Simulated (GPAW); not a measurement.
# Gd (Im-3m) in GPAW: further runs

The runs below take Gd through band structure, equation of state, with C09-vdW, vdW-DF2.

Everything below comes from runs of GPAW 26.7.0. Logs are shortened: lines on timing, memory, paths and dates and some standing lists are left out, and cuts for length are marked. The log counts tension as positive stress, the text compression.

**1. The crystal as given**

It takes space group Im-3m (No. 229, cubic). The conventional cell has a = 4.050 Å, b = 4.050 Å, c = 4.050 Å, α = 90.00°, β = 90.00°, γ = 90.00°. Around Gd (site symmetry m-3m) lie 8 Gd at 3.51 Å.

This isn't the form of Gd at room conditions, which is hcp.

**2. Band structure, C09-vdW, collinear spin, ferromagnetic start, spin-orbit coupling**

run.py reads:

```python
import numpy as np
from ase.dft.bandgap import bandgap
from ase.io import read, write
from gpaw import GPAW, PW
from gpaw.spinorbit import soc_eigenstates

atoms = read('Gd.cif')
atoms.set_initial_magnetic_moments([7.0])

calc = GPAW(mode=PW(800),
            xc={'name': 'C09-vdW', 'backend': 'libvdwxc'},
            kpts={'size': (8, 8, 8), 'gamma': True},
            occupations={'name': 'fermi-dirac', 'width': 0.05},
            nbands=21,
            convergence={'density': 1e-05, 'energy': 1e-05},
            maxiter=150,
            txt='gpaw.txt')
atoms.calc = calc
energy = atoms.get_potential_energy()
forces = atoms.get_forces()
calc.write('gs.gpw')
write('result.traj', atoms)
print(f'Energy: {energy:.6f} eV')
print('Forces (eV/A):')
print(forces.round(4))
print('Moments:', calc.get_magnetic_moments().round(3))
print('Fermi level:', round(calc.get_fermi_level(), 4), 'eV')
print(f'Gap: {bandgap(calc)[0]:.4f} eV, direct: {bandgap(calc, direct=True)[0]:.4f} eV')

path = atoms.cell.bandpath('GHNGPH,PN', npoints=80, eps=1e-4)
bs_calc = calc.fixed_density(kpts=path, symmetry='off', nbands=32,
                             convergence={'bands': 'CBM+6.0', 'eigenstates': 1e-6}, txt='bands.txt')
bs = bs_calc.band_structure()
bs.write('bs.json')
print(f'Gap on the path: {bandgap(bs_calc)[0]:.4f} eV')

soc = soc_eigenstates(bs_calc, theta=90, phi=0)
np.savetxt('soc_bands.dat', soc.eigenvalues(), fmt='%.4f')
mesh = soc_eigenstates('gs.gpw', theta=90, phi=0)
np.savetxt('soc_mesh.dat', mesh.eigenvalues(), fmt='%.4f')
print('Fermi level with spin-orbit coupling:', round(mesh.fermi_level, 4), 'eV')
```

Gd.cif reads:

```cif
data_Gd
_cell_length_a 3.50740289
_cell_length_b 3.50740289
_cell_length_c 3.50740289
_cell_angle_alpha 109.47122063
_cell_angle_beta 109.47122063
_cell_angle_gamma 109.47122063
_space_group_name_H-M_alt 'P1'
_space_group_name_Hall 'P 1'
_space_group_IT_number 1
loop_
_space_group_symop_operation_xyz
'x,y,z'
loop_
_atom_site_label
_atom_site_type_symbol
_atom_site_symmetry_multiplicity
_atom_site_Wyckoff_symbol
_atom_site_fract_x
_atom_site_fract_y
_atom_site_fract_z
_atom_site_occupancy
Gd1 Gd 1 a 0.0000000000 0.0000000000 0.0000000000 1
```

Potentials or basis: GPAW PAW data sets (gpaw-data 1.2.1), pw.

Started as:

```
$ OMP_NUM_THREADS=1 python run.py
```

gpaw.txt:

```text
__  _  _
 | _ |_)|_||  |
 |__||  | ||/\| - 26.7.0

Input parameters:
  mode=PW(ecut=800.0),
  convergence={'density': 1e-05, 'energy': 1e-05},
  kpts=MonkhorstPack(size=(8, 8, 8), gamma=True),
  maxiter=150,
  nbands=21,
  occupations=Occupations(name='fermi-dirac', width=0.05),
  xc=XC(name='C09-vdW', backend='libvdwxc')

Diagonalizing LCAO Hamiltonian
Converting LCAO to pw mode

       Gd

Atoms  # Å, Bohr magnetons
|   | symbol |        x |        y |        z |    initial magnetic moments |
|---|--------|----------|----------|----------|-----------------------------|
| 0 |     Gd | 0.000000 | 0.000000 | 0.000000 | ( 0.0000,  0.0000,  7.0000) |

Unit cell  # Å
| periodic |         x |         y |        z |  lengths |     angles |
|----------|-----------|-----------|----------|----------|------------|
|      yes |  3.507403 |  0.000000 | 0.000000 | 3.507403 | 109.471221 |
|      yes | -1.169134 |  3.306811 | 0.000000 | 3.507403 | 109.471221 |
|      yes | -1.169134 | -1.653406 | 2.863782 | 3.507403 | 109.471221 |

Number of symmetries: 48
Symmetry operations  # r_c * U_cc + t_c -> r_c
|    | kind |            matrix            |
|----|------|------------------------------|
|  0 |  σ   |  1, 1, 1,  0, 0,-1,  0,-1, 0 |
|  1 |  C4  |  1, 1, 1,  0, 0,-1, -1, 0, 0 |
|  2 |  C2  |  1, 1, 1,  0,-1, 0,  0, 0,-1 |
|  3 |  S6  |  1, 1, 1,  0,-1, 0, -1, 0, 0 |
|  4 |  S6  |  1, 1, 1, -1, 0, 0,  0, 0,-1 |
|  5 |  C4  |  1, 1, 1, -1, 0, 0,  0,-1, 0 |
|  6 |  E   |  1, 0, 0,  0, 1, 0,  0, 0, 1 |
|  7 |  σ   |  1, 0, 0,  0, 1, 0, -1,-1,-1 |
|  8 |  σ   |  1, 0, 0,  0, 0, 1,  0, 1, 0 |
|  9 |  C3  |  1, 0, 0,  0, 0, 1, -1,-1,-1 |
| 10 |  C3  |  1, 0, 0, -1,-1,-1,  0, 1, 0 |
| 11 |  σ   |  1, 0, 0, -1,-1,-1,  0, 0, 1 |
| 12 |  σ   |  0, 1, 0,  1, 0, 0,  0, 0, 1 |
| 13 |  C2  |  0, 1, 0,  1, 0, 0, -1,-1,-1 |
| 14 |  C3  |  0, 1, 0,  0, 0, 1,  1, 0, 0 |
| 15 |  S4  |  0, 1, 0,  0, 0, 1, -1,-1,-1 |
| 16 |  S4  |  0, 1, 0, -1,-1,-1,  1, 0, 0 |
| 17 |  C3  |  0, 1, 0, -1,-1,-1,  0, 0, 1 |
| 18 |  C3  |  0, 0, 1,  1, 0, 0,  0, 1, 0 |
| 19 |  S4  |  0, 0, 1,  1, 0, 0, -1,-1,-1 |
| 20 |  σ   |  0, 0, 1,  0, 1, 0,  1, 0, 0 |
| 21 |  C3  |  0, 0, 1,  0, 1, 0, -1,-1,-1 |
| 22 |  C2  |  0, 0, 1, -1,-1,-1,  1, 0, 0 |
| 23 |  S4  |  0, 0, 1, -1,-1,-1,  0, 1, 0 |
| 24 |  C4  |  0, 0,-1,  1, 1, 1,  0,-1, 0 |
| 25 |  σ   |  0, 0,-1,  1, 1, 1, -1, 0, 0 |
| 26 |  S6  |  0, 0,-1,  0,-1, 0,  1, 1, 1 |
| 27 |  C2  |  0, 0,-1,  0,-1, 0, -1, 0, 0 |
| 28 |  C4  |  0, 0,-1, -1, 0, 0,  1, 1, 1 |
| 29 |  S6  |  0, 0,-1, -1, 0, 0,  0,-1, 0 |
| 30 |  S6  |  0,-1, 0,  1, 1, 1,  0, 0,-1 |
| 31 |  C4  |  0,-1, 0,  1, 1, 1, -1, 0, 0 |
| 32 |  C4  |  0,-1, 0,  0, 0,-1,  1, 1, 1 |
| 33 |  S6  |  0,-1, 0,  0, 0,-1, -1, 0, 0 |
| 34 |  σ   |  0,-1, 0, -1, 0, 0,  1, 1, 1 |
| 35 |  C2  |  0,-1, 0, -1, 0, 0,  0, 0,-1 |
| 36 |  C2  | -1, 0, 0,  1, 1, 1,  0, 0,-1 |
| 37 |  S6  | -1, 0, 0,  1, 1, 1,  0,-1, 0 |
| 38 |  S6  | -1, 0, 0,  0, 0,-1,  1, 1, 1 |
| 39 |  C2  | -1, 0, 0,  0, 0,-1,  0,-1, 0 |
| 40 |  C2  | -1, 0, 0,  0,-1, 0,  1, 1, 1 |
| 41 |  i   | -1, 0, 0,  0,-1, 0,  0, 0,-1 |
| 42 |  S4  | -1,-1,-1,  1, 0, 0,  0, 1, 0 |
| 43 |  C3  | -1,-1,-1,  1, 0, 0,  0, 0, 1 |
| 44 |  C3  | -1,-1,-1,  0, 1, 0,  1, 0, 0 |
| 45 |  σ   | -1,-1,-1,  0, 1, 0,  0, 0, 1 |
| 46 |  S4  | -1,-1,-1,  0, 0, 1,  1, 0, 0 |
| 47 |  C2  | -1,-1,-1,  0, 0, 1,  0, 1, 0 |

BZ-sampling:
  Number of BZ points: 512
  Number of IBZ points: 29

  Monkhorst-Pack size: [8, 8, 8]
  Monkhorst-Pack shift: [0.0625, 0.0625, 0.0625]

K-points  # in reciprocal-cell coordinates
|     |                                coordinates |     weight |
|-----|--------------------------------------------|------------|
|   0 | (  0.00000000,   0.00000000,   0.00000000) | 0.00195312 |
|   1 | (  0.12500000,   0.00000000,   0.00000000) | 0.02343750 |
|   2 | (  0.12500000,   0.12500000,  -0.12500000) | 0.01171875 |
|   3 | (  0.25000000,   0.00000000,  -0.12500000) | 0.04687500 |
|   4 | (  0.25000000,   0.00000000,   0.00000000) | 0.02343750 |
|   5 | (  0.25000000,   0.12500000,  -0.12500000) | 0.04687500 |
|   6 | (  0.25000000,   0.25000000,  -0.25000000) | 0.01171875 |
|   7 | (  0.25000000,   0.25000000,   0.25000000) | 0.00390625 |
|   8 | (  0.37500000,  -0.12500000,  -0.12500000) | 0.01562500 |
|   9 | (  0.37500000,   0.00000000,  -0.12500000) | 0.09375000 |
| ... |                                            |            |
|  28 | (  0.50000000,   0.50000000,   0.50000000) | 0.00195312 |

Plane wave coefficients: 1732
Cutoff: 800.0 eV

Spin-components: 2 (collinear spins)
Bands:           21
Projectors:      8
Spin-degeneracy: 1
Datatype:        complex128

Parallelization:
  kpt:    1
  domain: 1
  band:   1

Density:
  Valence electrons: 18.0
  Components: 2
  Grid points: [24 24 24]
  Charge: 0.0  # |e|

Potential:
  Grid points: [24 24 24]

species:
  Gd:
    name:    Gadolinium
    Z:       64.0
    valence: 18
    core:    46
    charge:  0.0  # [|e|]
    compensation charges:
      type: gauss
      rc: 0.35  # [Å]
      lmax: 2
    cutoffs:
      filter: 1.17  # [Å]
      core: 1.83  # [Å]
    projectors
    | kind |    occ | energy [eV] | rcut [Å] |
    |------|--------|-------------|----------|
    |   5s |  2.000 |     -49.740 |    1.164 |
    |   6s |  2.000 |      -4.126 |    1.164 |
    |   5p |  6.000 |     -27.264 |    1.164 |
    |   6p |  0.000 |      -1.333 |    1.164 |
    |   5d |  1.000 |      -2.532 |    1.164 |
    |   4f |  7.000 |      -8.689 |    1.164 |
    |    d |        |      24.679 |    1.164 |
    |    f |        |      18.522 |    1.164 |

    Using partial waves for Gd as LCAO basis

Reference energy: -306701.573925  # eV

eigensolver:
  PPCG
  Converge bands: occupied
  niter=2

density mixing:
  MSR1-Mixer
  Pratt-step length: 0.05
  Maximum mixing coefficient: 0.75
  Old densities: 10
  SVD Regularization: 0.005
  Good broyden scale: 1.0
  Trust region scale: 1.0
  Backstep threshold: 4.0
  History deletion threshold: 6.0
  Fourier metric: weight=20.0, sigma=0.015

occupation numbers:
  Fermi-Dirac:
    width: 0.0500  # eV

poisson solver:
  ecut: 6400.0  # eV

xc functional:
  name: vdW-C09 with libvdwxc
  Mode: serial
  Semilocal: GGA_X_C09X+LDA_C_PW with 2 nearest neighbor stencil
  Corresponding non-local functional: vdW-DF
  Local blocksize: 48 x 48 x 48
  PAW datasets: PBE

convergence criteria:
- Maximum integral of absolute [dens]ity change: 1e-05 electrons / valence electron
- Maximum [total energy] change in last 3 cyles: 1e-05 eV / valence electron
- Maximum integral of absolute [eigenst]ate change: 4e-08 eV^2 / valence electron
maximum number of iterations: 150

SCF iterations
|iter     | |      energy | eigst |  dens |  magmom |
|---------|-|-------------|-------|-------|---------|
|iter:   1| |   57.065796 | +0.27 |       |  +7.0022|
|iter:   2| |   65.935257 | -0.65 | -0.24 |  +6.8588|
|iter:   3| |   66.585784 | -1.67 | -0.89 |  +6.9123|
|iter:   4| |   67.512235 | -0.78 | -0.98 |  +7.1684|
|iter:   5| |   67.542252 | -2.74 | -1.33 |  +7.1435|
|iter:   6| |   67.487279 | -2.51 | -1.46 |  +7.1916|
|iter:   7| |   67.491901 | -1.98 | -1.28 |  +7.1402|
|iter:   8| |   67.528447 | -2.33 | -1.35 |  +7.2099|
|iter:   9| |   67.519282 | -3.76 | -1.67 |  +7.2359|
|iter:  10| |   67.515340 | -4.63 | -1.69 |  +7.2461|
|iter:  11| |   67.513863 | -3.21 | -1.65 |  +7.3288|
|iter:  12| |   67.508806 | -4.91 | -1.91 |  +7.4150|
|iter:  13| |   67.503724 | -3.84 | -2.04 |  +7.5165|
|iter:  14| |   67.505502 | -4.21 | -2.02 |  +7.5617|
|iter:  15| |   67.506263 | -4.55 | -2.34 |  +7.5890|
|iter:  16| |   67.506424 | -5.50 | -2.89 |  +7.6009|
|iter:  17| |   67.506424c| -7.20 | -3.74 |  +7.6036|
|iter:  18| |   67.506437c| -7.66c| -3.93 |  +7.6064|
|iter:  19| |   67.506435c| -7.67c| -4.72 |  +7.6065|
|iter:  20| |   67.506435c| -8.98c| -5.34c|  +7.6066|

Converged in 20 steps
Energy contributions relative to reference atoms: (reference = -306701.573925)

Energy contributions:
  Kinetic:          39.113224
  Coulomb:         -33.893967
  Zero:             -0.676972
  External:          0.000000
  Xc:               62.974115
  Entropy:          -0.019930
  Spinorbit:         0.000000
  ----------------------------
  Free energy:      67.496470
  Extrapolated:     67.506435

dipole moment: (-6.526651, -9.230079, -15.986966)  # |e|*Ang

Total magnetic moment: (0.000000, 0.000000, 7.606550)

Local magnetic moments
|        x |        y |        z |
|----------|----------|----------|
| 0.000000 | 0.000000 | 6.994082 |  # Gd   0

Fermi level: 8.526
Eigenvalues  # (at kpt = [0.000, 0.000, 0.000])
| band index |      eig [eV] | occ [0-1] |      eig [eV] | occ [0-1] |
|------------|---------------|-----------|---------------|-----------|
|          0 |       -36.624 |     1.000 |       -33.487 |     1.000 |
|          1 |       -13.734 |     1.000 |       -11.317 |     1.000 |
|          2 |       -13.734 |     1.000 |       -11.317 |     1.000 |
|          3 |       -13.734 |     1.000 |       -11.317 |     1.000 |
|          4 |         3.456 |     1.000 |         4.325 |     1.000 |
|          5 |         3.845 |     1.000 |         8.824 |     0.003 |
[... 8 lines left out ...]
|         14 |         9.833 |     0.000 |        11.029 |     0.000 |
|         15 |        12.036 |     0.000 |        13.142 |     0.000 |
|        ... |               |           |               |           |
|         20 |        26.185 |     0.000 |        27.103 |     0.000 |

No gap
No difference between direct/indirect transitions

Forces  # eV/Ang
|       x |       y |        z |
|---------|---------|----------|
| 0.00000 | 0.00000 | -0.00000 |  # Gd   0

# Writing to gs.gpw (mode='')
```

It took 2 min on 1 thread of Arm Neoverse V2, shared host; peak memory 0.52 GiB.

What came out:

* Free energy: 67.4965 eV
* Band gap along the path: none (metal or under the smearing width)
* Net moment: 7.61 μB per cell
* Site moments: Gd +6.99 μB

Levels at the corners of the path, in eV from the Fermi level:
```csv
point,band 14,band 15,band 16,band 17,band 18,band 19,band 20,band 21,band 22,band 23
Γ,-4.53,-4.34,-4.24,-4.17,0.15,0.28,0.32,0.55,0.67,0.80
H,-4.38,-4.23,-1.89,-1.89,-1.09,-1.09,0.19,0.28,0.42,0.49
N,-4.35,-4.24,-2.40,-1.51,-0.26,0.19,0.30,0.34,0.56,0.64
Γ,-4.53,-4.34,-4.24,-4.17,0.15,0.28,0.32,0.55,0.67,0.80
P,-4.37,-4.24,-0.47,-0.35,-0.17,0.20,0.29,0.42,0.45,0.56
H,-4.38,-4.23,-1.89,-1.89,-1.09,-1.09,0.19,0.28,0.42,0.49
P,-4.37,-4.24,-0.47,-0.35,-0.17,0.20,0.29,0.42,0.45,0.56
N,-4.35,-4.24,-2.40,-1.51,-0.26,0.19,0.30,0.34,0.56,0.64
```

Caveat: one-centre terms of the f shell are cut off; spin-orbit coupling was added after a scalar SCF, so levels and gaps hold it while energy, forces, pressure and moments don't; this program's spin-orbit splittings come out too wide for heavy elements; the PAW data sets were made with another functional, which shifts forces and pressure a little.

**3. Equation of state, vdW-DF2, collinear spin, ferromagnetic start**

run.py reads:

```python
from ase.eos import EquationOfState
from ase.io import Trajectory
from ase.spacegroup import crystal
from ase.units import GPa
from gpaw import GPAW, PW

# Gd 2a
atoms = crystal(['Gd'],
                basis=[[0.0, 0.0, 0.0]],
                spacegroup=229, setting=1,  # Im-3m
                cellpar=[4.05, 4.05, 4.05, 90.0, 90.0, 90.0],
                primitive_cell=True)
atoms.set_initial_magnetic_moments([7.0])

traj = Trajectory('eos.traj', 'w')
volumes, energies = [], []
for x in [0.94, 0.96, 0.98, 1.0, 1.02, 1.04, 1.06]:
    a = atoms.copy()
    a.set_cell(atoms.cell * x**(1 / 3), scale_atoms=True)
    calc = GPAW(mode=PW(800),
                xc={'name': 'vdW-DF2', 'backend': 'libvdwxc'},
                kpts={'size': (8, 8, 8), 'gamma': True},
                occupations={'name': 'fermi-dirac', 'width': 0.05},
                nbands=21,
                convergence={'density': 1e-05, 'energy': 1e-05},
                maxiter=150,
                txt=f'eos-{x:.2f}.txt')
    a.calc = calc
    energies.append(a.get_potential_energy(force_consistent=True))
    volumes.append(a.get_volume())
    calc.write(f'eos-{x:.2f}.gpw')
    traj.write(a)
    print(f'{x:.2f} {volumes[-1]:10.4f} A^3 {energies[-1]:14.6f} eV', flush=True)

v0, e0, B = EquationOfState(volumes, energies, eos='birchmurnaghan').fit()
print(f'V0 = {v0:.4f} A^3, E0 = {e0:.6f} eV, B0 = {B / GPa:.2f} GPa')
```

Potentials or basis: GPAW PAW data sets (gpaw-data 1.2.1), pw.

Started as:

```
$ OMP_NUM_THREADS=1 python run.py
```

Wall time 8.5 min (1 thread of Arm Neoverse V2, shared host); peak memory 0.48 GiB.

Results (log left out):

| Property | Result |
| --- | --- |
| Equilibrium volume | 35.28 Å³/atom (rough: see the caveat) |
| Bulk modulus | 32 GPa (rough) |

Energy against volume, from the lowest point:
| volume (Å³/atom) | energy (meV/atom) |
| --- | --- |
| 31.222 | 55.66 |
| 31.886 | 37.79 |
| 32.551 | 23.74 |
| 33.215 | 13.21 |
| 33.879 | 5.90 |
| 34.544 | 1.57 |
| 35.208 | 0.00 |

Caveat: one-centre terms of the f shell are cut off; the minimum lies near or beyond the end of the volumes run; the PAW data sets were made with another functional, which shifts forces and pressure a little; spin-orbit coupling is left out, which moves the levels of the heavy elements. The state reached can hang on the start; a lower one may exist.
